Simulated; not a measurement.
# LaVO3 (C2/m): equation of state

The task here is to estimate one member of a computed series from the others.

Program: an electronic-structure code. Level of theory: DFT PBE+U (U_eff = 3.2 eV on V 3d), scalar-relativistic, plane waves, PAW. These are calculated values, not measurements.

These runs use a low cutoff (300 eV) and a coarse mesh on purpose, to show what cheap settings give: their numbers aren't properties of the material.

**The structure to begin with**

Symmetry: C2/m, No. 12, monoclinic system. Conventional cell: a = 9.756 Å, b = 5.505 Å, c = 5.640 Å, α = 90.00°, β = 124.90°, γ = 90.00°. Around La (site symmetry m) lie 5 O at 2.37 to 2.52 Å. V (site symmetry 2/m) has 6 O at 2.02 to 2.03 Å as nearest neighbours. Around O (site symmetry 1) lie 2 V at 1.99 to 2.03 Å and 2 La at 2.51 to 2.52 Å. Around O (site symmetry m) lie 2 V at 2.02 to 2.10 Å and 1 La at 2.37 Å. V (site symmetry 2/m) has 6 O at 1.99 to 2.10 Å as nearest neighbours.

Structure file:

```cif
data_structure
_symmetry_space_group_name_H-M 'P 1'
_symmetry_Int_Tables_number 1
_cell_length_a 5.5053
_cell_length_b 5.6010
_cell_length_c 5.6301
_cell_angle_alpha 60.288
_cell_angle_beta 60.730
_cell_angle_gamma 60.564
_cell_volume 124.22
loop_
_atom_site_label
_atom_site_type_symbol
_atom_site_fract_x
_atom_site_fract_y
_atom_site_fract_z
_atom_site_occupancy
La1 La 0.99965 0.00832 0.99239 1
V1 V 0.25000 0.25000 0.25000 1
O1 O 0.94997 0.04617 0.55365 1
O2 O 0.49528 0.91767 0.09178 1
O3 O 0.04979 0.45383 0.94635 1
La2 La 0.50035 0.49168 0.50761 1
V2 V 0.75000 0.75000 0.75000 1
O4 O 0.55003 0.45383 0.94635 1
O5 O 0.00472 0.58233 0.40822 1
O6 O 0.45021 0.04617 0.55365 1
```

This cell comes from an earlier session at PBE+U (U_eff = 3.2 eV on V 3d): 12.422 Å³/atom at -0.01 GPa, on a 4×4×4 mesh. The large moments point both ways and cancel.

Volume factors to run: 0.980, 1.020, 0.960, 1.040.

The first run:

input.yaml reads:

```yaml
crystal:
  lattice:
    - [0.0, 3.8667308576, 3.8667308576]
    - [3.9636255177, -0.0371415363, 3.9038723939]
    - [3.98392621, 3.9241730862, -0.0574422286]
  atoms:
    - { symbol: La, position: [-0.0003528244, 0.0083191637, -0.0076135149] }
    - { symbol: V, position: [0.25, 0.25, 0.25], spin: 1.65 }
    - { symbol: O, position: [-0.050030638, 0.0461682234, 0.5536503564] }
    - { symbol: O, position: [0.4952769218, -0.0823335868, 0.0917797432] }
    - { symbol: O, position: [0.0497879418, 0.4538317766, -0.0536503564] }
    - { symbol: La, position: [0.5003528244, 0.4916808363, 0.5076135149] }
    - { symbol: V, position: [0.75, 0.75, 0.75], spin: -1.65 }
    - { symbol: O, position: [0.550030638, 0.4538317766, 0.9463496436] }
    - { symbol: O, position: [1.0047230782, 0.5823335868, 0.4082202568] }
    - { symbol: O, position: [0.4502120582, 1.0461682234, 0.5536503564] }
basis:
  ecutwfc: 300
  ecutrho_ratio: 4
kpoints:
  mp_grid: { grid: [4, 4, 4] }
hamiltonian:
  xc: pbe
  hubbard:
    sites:
      - { species: V, l: d, u_eff: 3.25, starting_ns: start.occupation_matrices }
    ns_hold: { iters: 6 }
scf:
  occupations: { method: gaussian, width: 0.05 }
  lower_state_search: "off"
output:
  forces: true
  stress: true
  eigenvalues: true
  populations: true
magnetization:
  spin_polarized: true
relax:
  f_tol: 0.01
  max_steps: 40
  cell: { stress_tol: 0.1, fix: [volume] }
```

start.occupation_matrices holds the open shells' occupation matrices from the neighbouring geometry.

Launch:

```console
> dft run input.yaml --threads 2 --pin off --max-ram 5120MiB --backend cpu --events-out ev --progress --plain --runs-dir out
```

Steps of the session up to this table: Scaling the volume by 0.980; At 1.020 of the relaxed volume; Volume × 0.960; Scaling the volume by 1.040.

One of the session's tables, all rows but one given; the rest of the session is left out.

It belongs to the step «Energy and pressure against volume». 

| volume (Å³/atom) | energy (meV/atom) | pressure (GPa) | gap (eV) | moment of atom 2 (μB) |
| --- | --- | --- | --- | --- |
| 11.925 | 9.10 | 6.52 | 1.60 | 1.47 |
| 12.173 | ? | ? | ? | ? |
| 12.422 | 0.00 | -0.01 | 1.70 | 1.50 |
| 12.670 | 2.18 | -2.68 | 1.75 | 1.52 |
| 12.919 | 8.71 | -5.17 | 1.79 | 1.54 |

Estimate the missing values for volume (Å³/atom) = 12.173.

Worked estimate for «energy (meV/atom)». A straight line through the neighbours (11.925, 9.10) and (12.422, 0.00) gives 9.10 + (0.00 − 9.10) × (12.173 − 11.925) / (12.422 − 11.925) = 4.56; a parabola fitted to 3 rows on both sides gives 2.31.

As computed: energy (meV/atom): 1.78; pressure (GPa): 3.08; gap (eV): 1.64; moment of atom 2 (μB): 1.49. In «energy (meV/atom)» the line misses by +2.78 and the parabola by +0.53.

To keep in mind: Warnings in the runs' records: cutoff below recommended, stability check not made.

Timing: 5 of the runs behind this (inputs of 10 atoms) needed 44 s to 6.3 min of wall time each (median 2.6 min), on 2 threads of Intel Xeon Platinum 8259CL (Skylake/Cascade Lake). The hosts were shared, so the times are rough. The program was a development build.
